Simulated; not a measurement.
Runs of the program on Ga. Symmetry: C2/c, No. 15, monoclinic system. The conventional cell has a = 2.766 Å, b = 8.053 Å, c = 3.332 Å, α = 90.00°, β = 92.02°, γ = 90.00°. Ga (site symmetry 2) is surrounded by 8 Ga at 2.69 to 2.92 Å. This isn't the form of Ga at room conditions, which is orthorhombic.

```tsv
level	cutoff (eV)	gap on the mesh (eV)	pressure (GPa)	relaxed volume (Å³/atom)
PBEsol	420	none	0.0	17.92
PBE	420	none	0.0	(b)
BLYP	420	none	0.0	(a)
r2SCAN	500	none	0.0	18.12
LDA	420	none	0.0	17.29
```

Alike in all rows: task relaxation of cell and atoms; potentials or basis built-in PAW; no spin polarisation; cell relaxed; k mesh 10 × 10 × 8; smearing fermi-dirac 0.05 eV.

Estimate the missing entries.

(a) 21.77; (b) 19.14.

Caveats: the plane-wave basis is chosen anew once the cell has moved, so the energies of steps on either side of that aren't comparable; the PAW data sets come from PBE, with cores solved anew for the run's functional, which leaves a small shift of forces and pressure (some runs); the volume moved by over 15 % (some runs).

A k mesh can miss the band edges, and the runs leave out spin-orbit coupling on Ga.

A gap of «none» marks a metal or a gap under the smearing width.

Wall-clock times with 2 atoms in the input: LDA cell relaxation, 35 s; PBEsol cell relaxation, 47 s; PBE cell relaxation, 53 s; BLYP cell relaxation, 84 s; r2SCAN cell relaxation, 89 s. They ran on 2 threads of Arm Neoverse V2. This isn't a like-for-like benchmark. The hosts were shared, so the times are rough. The program was a development build.
